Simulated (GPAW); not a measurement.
# LaC2 (I4/mmm) in GPAW: single point with PBE

Aim: the single point of LaC2 with PBE.

Program: GPAW 26.7.0. These are calculated values, not measurements. Logs are shortened: lines on timing, memory, paths and dates and some standing lists are left out, and cuts for length are marked. The log counts tension as positive stress, the text compression.

## Step 1: The undisturbed crystal

It takes space group I4/mmm (No. 139, tetragonal). The conventional cell has a = 3.934 Å, b = 3.934 Å, c = 6.572 Å, α = 90.00°, β = 90.00°, γ = 90.00°. La (site symmetry 4/mmm) is surrounded by 10 C at 2.65 to 2.85 Å. C (site symmetry 4mm) has 1 C at 1.27 Å as nearest neighbours.

## Step 2: Single point, PBE (atoms moved at random, drawn with an rms of 0.05 Å)

Contents of run.py:

```python
from ase import Atoms
from ase.dft.bandgap import bandgap
from ase.io import write
from ase.units import GPa
from gpaw import GPAW, PW

atoms = Atoms(['La', 'C', 'C'],
              cell=[[-1.967, 1.967, 3.286],
                    [1.967, -1.967, 3.286],
                    [1.967, 1.967, -3.286]],
              scaled_positions=[[-0.011393, -0.000635, -0.009376],
                                [0.585443, 0.599406, -0.004367],
                                [0.399761, 0.393778, -0.004017]],
              pbc=True)

calc = GPAW(mode=PW(800),
            xc='PBE',
            kpts={'size': (10, 10, 10), 'gamma': True},
            occupations={'name': 'fermi-dirac', 'width': 0.05},
            nbands=23,
            convergence={'density': 1e-05, 'energy': 1e-05},
            maxiter=150,
            txt='gpaw.txt')
atoms.calc = calc
energy = atoms.get_potential_energy()
forces = atoms.get_forces()
stress = atoms.get_stress()
calc.write('gs.gpw')
write('result.traj', atoms)
print(f'Energy: {energy:.6f} eV')
print('Forces (eV/A):')
print(forces.round(4))
print('Stress (GPa):', (stress / GPa).round(3))
print('Fermi level:', round(calc.get_fermi_level(), 4), 'eV')
print(f'Gap: {bandgap(calc)[0]:.4f} eV, direct: {bandgap(calc, direct=True)[0]:.4f} eV')
```

Potentials or basis: GPAW PAW data sets (gpaw-data 1.2.1), pw.

Started as:

```sh
OMP_NUM_THREADS=1 python run.py
```

gpaw.txt:

```text
__  _  _
 | _ |_)|_||  |
 |__||  | ||/\| - 26.7.0

Input parameters:
  mode=PW(ecut=800.0),
  convergence={'density': 1e-05, 'energy': 1e-05},
  kpts=MonkhorstPack(size=(10, 10, 10), gamma=True),
  maxiter=150,
  nbands=23,
  occupations=Occupations(name='fermi-dirac', width=0.05),
  xc=XC(name='PBE')

Diagonalizing LCAO Hamiltonian
Converting LCAO to pw mode

       C
       C

       La

Atoms  # Å, Bohr magnetons
|   | symbol |         x |         y |         z |    initial magnetic moments |
|---|--------|-----------|-----------|-----------|-----------------------------|
| 0 |     La |  0.002718 | -0.039604 | -0.008714 | ( 0.0000,  0.0000,  0.0000) |
| 1 |      C |  0.018875 | -0.036055 |  3.907764 | ( 0.0000,  0.0000,  0.0000) |
| 2 |      C | -0.019670 |  0.003867 |  2.620769 | ( 0.0000,  0.0000,  0.0000) |

Unit cell  # Å
| periodic |         x |         y |         z |  lengths |     angles |
|----------|-----------|-----------|-----------|----------|------------|
|      yes | -1.967000 |  1.967000 |  3.286000 | 4.305342 | 125.628820 |
|      yes |  1.967000 | -1.967000 |  3.286000 | 4.305342 | 125.628820 |
|      yes |  1.967000 |  1.967000 | -3.286000 | 4.305342 |  80.499060 |

Number of symmetries: 1
Symmetry operations  # r_c * U_cc + t_c -> r_c
|   | kind |            matrix            |
|---|------|------------------------------|
| 0 |  E   |  1, 0, 0,  0, 1, 0,  0, 0, 1 |

BZ-sampling:
  Number of BZ points: 1000
  Number of IBZ points: 504

  Monkhorst-Pack size: [10, 10, 10]
  Monkhorst-Pack shift: [0.05, 0.05, 0.05]

K-points  # in reciprocal-cell coordinates
|     |                                coordinates |     weight |
|-----|--------------------------------------------|------------|
|   0 | (  0.00000000,   0.00000000,   0.00000000) | 0.00100000 |
|   1 | (  0.00000000,   0.00000000,   0.10000000) | 0.00200000 |
|   2 | (  0.00000000,   0.00000000,   0.20000000) | 0.00200000 |
|   3 | (  0.00000000,   0.00000000,   0.30000000) | 0.00200000 |
|   4 | (  0.00000000,   0.00000000,   0.40000000) | 0.00200000 |
|   5 | (  0.00000000,   0.00000000,   0.50000000) | 0.00100000 |
|   6 | (  0.00000000,   0.10000000,  -0.40000000) | 0.00200000 |
|   7 | (  0.00000000,   0.10000000,  -0.30000000) | 0.00200000 |
|   8 | (  0.00000000,   0.10000000,  -0.20000000) | 0.00200000 |
|   9 | (  0.00000000,   0.10000000,  -0.10000000) | 0.00200000 |
| ... |                                            |            |
| 503 | (  0.50000000,   0.50000000,   0.50000000) | 0.00100000 |

Plane wave coefficients: 2638
Cutoff: 800.0 eV

Spin-components: 1 (collinear spins)
Bands:           23
Projectors:      18
Spin-degeneracy: 2
Datatype:        complex128

Parallelization:
  kpt:    1
  domain: 1
  band:   1

Density:
  Valence electrons: 19.0
  Components: 1
  Grid points: [30 30 30]
  Charge: 0.0  # |e|

Potential:
  Grid points: [30 30 30]

species:
  La:
    name:    Lanthanum
    Z:       57.0
    valence: 11
    core:    46
    charge:  0.0  # [|e|]
    compensation charges:
      type: gauss
      rc: 0.35  # [Å]
      lmax: 2
    cutoffs:
      filter: 1.17  # [Å]
      core: 2.19  # [Å]
    projectors
    | kind |    occ | energy [eV] | rcut [Å] |
    |------|--------|-------------|----------|
    |   5s |  2.000 |     -38.923 |    1.164 |
    |   6s |  2.000 |      -3.679 |    1.164 |
    |   5p |  6.000 |     -22.400 |    1.164 |
    |   6p |  0.000 |      -1.352 |    1.164 |
    |   5d |  1.000 |      -3.090 |    1.164 |
    |   4f |  0.000 |      -4.340 |    1.164 |
    |    d |        |      24.122 |    1.164 |
    |    f |        |      22.872 |    1.164 |

    Using partial waves for La as LCAO basis

  C:
    name:    Carbon
    Z:       6.0
    valence: 4
    core:    2
    charge:  0.0  # [|e|]
    compensation charges:
      type: gauss
      rc: 0.20  # [Å]
      lmax: 2
    cutoffs:
      filter: 1.14  # [Å]
      core: 1.14  # [Å]
    projectors
    | kind |    occ | energy [eV] | rcut [Å] |
    |------|--------|-------------|----------|
    |   2s |  2.000 |     -13.751 |    0.635 |
    |   2p |  2.000 |      -5.284 |    0.635 |
    |    s |        |      13.461 |    0.635 |
    |    p |        |      21.927 |    0.635 |
    |    d |        |       0.000 |    0.635 |

    Using partial waves for C as LCAO basis

Reference energy: -233168.378952  # eV

eigensolver:
  PPCG
  Converge bands: occupied
  niter=2

density mixing:
  MSR1-Mixer
  Pratt-step length: 0.05
  Maximum mixing coefficient: 0.75
  Old densities: 10
  SVD Regularization: 0.005
  Good broyden scale: 1.0
  Trust region scale: 1.0
  Backstep threshold: 4.0
  History deletion threshold: 6.0
  Fourier metric: weight=20.0, sigma=0.015

occupation numbers:
  Fermi-Dirac:
    width: 0.0500  # eV

poisson solver:
  ecut: 6400.0  # eV

xc functional:
  name: PBE with 2 nearest neighbor stencil

convergence criteria:
- Maximum integral of absolute [dens]ity change: 1e-05 electrons / valence electron
- Maximum [total energy] change in last 3 cyles: 1e-05 eV / valence electron
- Maximum integral of absolute [eigenst]ate change: 4e-08 eV^2 / valence electron
maximum number of iterations: 150

SCF iterations
|iter     | |      energy | eigst |  dens |
|---------|-|-------------|-------|-------|
|iter:   1| |  -26.073912 | +0.20 |       |
|iter:   2| |  -25.485018 | -1.87 | -0.87 |
|iter:   3| |  -23.697333 | -0.32 | -0.92 |
|iter:   4| |  -23.660302 | -2.02 | -1.56 |
|iter:   5| |  -23.658807 | -2.93 | -1.89 |
|iter:   6| |  -23.659131 | -4.19 | -2.51 |
|iter:   7| |  -23.659182 | -5.14 | -3.13 |
|iter:   8| |  -23.659182c| -5.63 | -3.52 |
|iter:   9| |  -23.659183c| -6.87 | -4.02 |
|iter:  10| |  -23.659183c| -7.46c| -4.68 |
|iter:  11| |  -23.659183c| -8.32c| -5.31c|

Converged in 11 steps
Energy contributions relative to reference atoms: (reference = -233168.378952)

Energy contributions:
  Kinetic:          28.975641
  Coulomb:         -27.650782
  Zero:             -0.465119
  External:          0.000000
  Xc:              -24.513955
  Entropy:          -0.009937
  Spinorbit:         0.000000
  ----------------------------
  Free energy:     -23.664152
  Extrapolated:    -23.659183

dipole moment: (20.414347, 19.264400, 7.811944)  # |e|*Ang

Fermi level: 9.245
Eigenvalues  # (at kpt = [0.000, 0.000, 0.000])
| band index |      eig [eV] | occ [0-2] |
|------------|---------------|-----------|
|          0 |       -23.296 |     2.000 |
|        ... |               |           |
|          3 |        -6.678 |     2.000 |
|          4 |        -5.577 |     2.000 |
|          5 |         4.241 |     2.000 |
|          6 |         4.425 |     2.000 |
|          7 |         6.005 |     2.000 |
|          8 |         6.006 |     2.000 |
[... 8 lines left out ...]
|         17 |        12.089 |     0.000 |
|         18 |        12.099 |     0.000 |
|        ... |               |           |
|         22 |        17.489 |     0.000 |

No gap
No difference between direct/indirect transitions

Forces  # eV/Ang
|        x |        y |        z |
|----------|----------|----------|
| -0.01859 |  0.13832 | -0.10163 |  # La   0
| -0.08835 |  0.03184 |  0.50366 |  # C    1
|  0.10695 | -0.17015 | -0.40211 |  # C    2

Stress tensor  # eV/Ang^3
|         x |         y |         z |
|-----------|-----------|-----------|
| -0.005652 |  0.000253 | -0.001312 |
|  0.000253 | -0.005512 |  0.001300 |
| -0.001312 |  0.001300 | -0.013201 |

# Writing to gs.gpw (mode='')
```

Run time: 10 min. Hardware: 1 thread of Arm Neoverse V2, shared host; peak memory 1.1 GiB.

What came out:

- Free energy: -23.6642 eV
- Pressure: 1.3 GPa
- Largest force: 0.512 eV/Å
- Band gap on the k mesh: none (metal or under the smearing width)

Forces on the atoms (eV/Å):
```
La  -0.019  0.138 -0.102
C   -0.088  0.032  0.504
C    0.107 -0.170 -0.402
```

Stress tensor (GPa, compression positive):
```
 0.91 -0.04  0.21
-0.04  0.88 -0.21
 0.21 -0.21  2.11
```

Levels at points of the mesh, in eV from the Fermi level:
| k point | band 6 | band 7 | band 8 | band 9 | band 10 | band 11 | band 12 | band 13 |
| --- | --- | --- | --- | --- | --- | --- | --- | --- |
| (0.00, 0.00, 0.00) | -5.00 | -4.82 | -3.24 | -3.24 | -0.09 | -0.09 | 0.57 | 1.92 |
| (0.00, 0.00, 0.50) | -5.13 | -3.60 | -3.52 | -3.13 | -2.20 | 2.16 | 2.22 | 2.27 |
| (0.00, 0.50, 0.00) | -6.70 | -4.93 | -4.61 | -2.26 | 1.03 | 1.54 | 2.05 | 2.45 |
| (0.00, 0.50, 0.50) | -6.70 | -4.93 | -4.61 | -2.26 | 1.03 | 1.54 | 2.05 | 2.45 |
| (0.50, 0.00, 0.00) | -6.60 | -4.99 | -4.58 | -2.35 | 1.12 | 1.51 | 2.04 | 2.45 |
| (0.50, 0.00, 0.50) | -6.60 | -4.98 | -4.58 | -2.35 | 1.12 | 1.51 | 2.05 | 2.45 |
| (0.50, 0.50, 0.00) | -5.14 | -3.60 | -3.50 | -3.13 | -2.22 | 2.16 | 2.22 | 2.27 |
| (0.50, 0.50, 0.50) | -5.49 | -3.42 | -3.42 | -2.72 | -0.69 | 2.32 | 2.33 | 2.36 |

Caveat: one-centre terms of the f shell are cut off. Spin-orbit coupling is left out, which matters for the levels of La.
